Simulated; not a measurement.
## LiHg: one input, then a changed one

The cell is the one relaxed in the Materials Project (mp-2012), not relaxed further here; entries there can be hypothetical. The listed cell was then made from it by scaling, straining or moving an atom.

First run: DFT, r2SCAN, PAW with the program's default frozen-core files, scalar-relativistic.

Command: `dft run input.yaml --threads 1 --pin off --max-ram 2048MiB --backend cpu --events-out ev --progress --plain --runs-dir out` The run took 4.4 s on 1 thread of Intel(R) Xeon(R) 6975P-C (Granite Rapids) (shared host), peak memory 0.49 GiB.

```yaml
crystal:
  lattice:
    - [3.3340204804, 0.0, 0.0]
    - [0.0, 3.3340204804, 0.0]
    - [0.0, 0.0, 3.3340204804]
  atoms:
    - { symbol: Li, position: [0.5, 0.5, 0.5] }
    - { symbol: Hg, position: [0.0, 0.0, 0.0] }
kpoints:
  mp_grid: { grid: [10, 10, 10] }
scf:
  occupations: { method: fermi_dirac, width: 0.05 }
hamiltonian:
  xc: r2scan
  pseudopotentials: { kind: paw }
output:
  forces: true
  stress: true
  eigenvalues: true
  efg: { contact_densities: true }
  write_density: true
  write_potential: true
  elf: true
  volumetric_format: npy
```

Result: converged; pressure -1.29 GPa; 6 SCF iterations.

Spin–orbit coupling is left out, though it moves levels of the heavy atoms by tenths of an eV or more.

The input is then changed:

```diff
@@ -10,5 +10,5 @@
   mp_grid: { grid: [10, 10, 10] }
 scf:
-  occupations: { method: fermi_dirac, width: 0.05 }
+  occupations: { method: methfessel_paxton, width: 0.3 }
 hamiltonian:
   xc: r2scan
@@ -23,3 +23,5 @@
   elf: true
   volumetric_format: npy
+basis:
+  ecutwfc: "500 eV"
```

Problem. What does the second run give?

Solution. It converged; energy at zero smearing 0.0 meV/atom from the first run; pressure -1.34 GPa; 6 SCF iterations.

The results part of its log:

```
SCF 1 converged in 6 iterations: F = -14033.724457 eV  dr2 = 2.80e-8
  greatest PAW one-centre occupation: 1.001 electrons in one spin orbital (limit 2), on the Hg atom at site 1 (counted from 0), in its partial waves of l = 0
SCF converged after 6 iterations
Stability not checked: this state was not tested for a lower state beside it, because cold or Methfessel-Paxton smearing, or corrected tetrahedra, fill the levels in a way that the test cannot read (fill_not_monotonic; see scf.lower_state_search)
Free energy (F): -14033.724457 eV
Harris-Foulkes:  -14033.724457 eV  (|F-HF|=4.15e-8)
Internal energy: -14033.728581 eV  (E = F + TS)
E sigma→0 (E₀):  -14033.725488 eV
Entropy (-TS):   0.004124 eV (2.062 meV/atom)
Fermi energy:    10.606177 eV
--- Per-component energies (eV) ---
  E_band       = -567.763265
  E_kinetic    = 626.127081
  E_local      = -3073.767184  (includes V_loc(G=0)·N_el)
  E_nonlocal   = 38.883346
  E_hartree    = 1300.832618
  E_xc         = -219.350775
  E_vxc        = -306.518924  (∫ρ·V_xc dr)
  E_paw        = -9992.487407  (= ΣΔE_a)
  E_vpaw       = -475.736147  (= ΣTr[D̂ρ^β])
  E_aug_tail   = 0.000291  (compensation charges beyond the density's cutoff)
  E_vtau       = 21.588251  (kinetic-family band-sum trace: ∫τ·v_τ [+ j·A + Jᵃ·Aᵃ] dr)
  E_ewald      = -2713.817623
  E_core_change = -0.148928  (= ΣΔE_core)
  E_smearing   = 0.004124  (= −TS)
  E_closure    = 0.000000  (closes the sum)
  Σ components = -14033.724457   (vs F -14033.724457, Δ=0.00e0)
--- Forces (eV/Å), atoms counted from 1 ---
  atom   1  Li     0.00000000    -0.00000000     0.00000000
  atom   2  Hg    -0.00000000     0.00000000    -0.00000000
  max |Σ_I F_I| component: 6.80e-30 eV/Å
--- Stress (GPa, compression-positive) ---
       -1.340145       0.000000       0.000000
       -0.000000      -1.340145       0.000000
        0.000000      -0.000000      -1.340145
  P = ⅓ Tr σ = -1.3401 GPa (-13.401 kbar)
--- PAW observables at the nuclei: V_zz in 10²¹ V/m², potentials from the cell's mean, atoms counted from 1 ---
  atom   1  Li V_zz =    -0.000000   η = 0.0000   by run symmetry: forbidden
            electrostatic potential = -173.303047 V   contact ρ = 94.098814 e/Å³
  atom   2  Hg V_zz =    +0.000000   η = 0.0000   by run symmetry: forbidden
            electrostatic potential = -16789.983793 V   contact ρ = 14123480.055070 e/Å³
--- Band table (eV; the first three rows and the last of 56) ---
  k-point 0: bands = ["-107.1529", "-54.9473", "-54.9473", "-54.9473", "-37.4805", "2.1572", "2.3529", "2.3529", "3.4836", "3.4836", "3.4836", "16.0012", "16.0012", "16.0012", "21.1164", "21.1164"]
  k-point 1: bands = ["-107.1529", "-54.9485", "-54.9472", "-54.9472", "-37.4802", "2.2564", "2.3640", "2.4576", "3.4418", "3.4418", "3.4873", "14.9622", "16.2119", "16.2119", "21.1088", "21.7166"]
  k-point 2: bands = ["-107.1528", "-54.9518", "-54.9470", "-54.9470", "-37.4796", "2.3380", "2.3929", "2.9724", "3.3348", "3.3348", "3.4969", "12.9962", "16.8224", "16.8224", "21.0868", "21.8298"]
  k-point 55: bands = ["-107.1522", "-54.9582", "-54.9582", "-54.9582", "-37.4734", "2.4658", "2.4658", "2.4658", "3.9378", "3.9378", "11.4629", "12.9923", "12.9923", "12.9923", "16.1172", "16.1172"]
```
